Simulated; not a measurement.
TiAl3: moving Ti off its site

TiAl3, Pm-3m, a = 3.948 Å. This isn't the usual stable structure of the compound. The program: PBEsol, PAW, 420 eV, Γ-centred 12×12×12 mesh on 4 atoms, Gaussian smearing 0.15 eV; no spin polarisation.

```
Ti Al
1.0
     3.94834    0.00000    0.00000
     0.00000    3.94834    0.00000
     0.00000    0.00000    3.94834
Ti Al
1 3
Direct
  0.00000 0.00000 0.00000
  0.50000 0.50000 0.00000
  0.50000 0.00000 0.50000
  0.00000 0.50000 0.50000
```

Atom 1 (Ti) moves by x along the unit vector (0.577, 0.577, 0.577), with its periodic images; all else is held. y is the free energy of the cell over the start, F the force along the path summed over the moved atoms. Symmetry makes y even in x.

| x (Å) | y (meV) | F (eV/Å) |
| --- | --- | --- |
| -0.200 | ? | ? |
| -0.100 | 46.4 | 0.93 |
| 0.000 | 0.0 | 0.00 |
| 0.025 | 2.9 | -0.23 |
| 0.050 | 11.6 | -0.46 |
| 0.075 | 26.1 | -0.70 |
| 0.125 | 72.8 | -1.17 |
| 0.150 | 105.1 | -1.42 |
| 0.175 | 143.6 | -1.67 |

Problem. Fit y = c2 x² + c4 x⁴ to the energies of the other rows, give the force constant, and predict energy and force of the missing row.

Solution. Least squares on the rows shown. y = 4624.0 x² + 2119.2 x⁴. The force constant is 2 c2 = 9.25 eV/Å² (for all images moving together, not for a lone atom). The force −dy/dx at the missing row is 1.92 eV/Å (computed 1.92). At x = -0.200 the fit asked for gives 188.4 meV. The run gave 188.4 meV, the same to the digits shown.

Cost: 9 runs of about 1 core-minutes in all, on Intel Xeon 6975P-C (Granite Rapids) (shared hosts).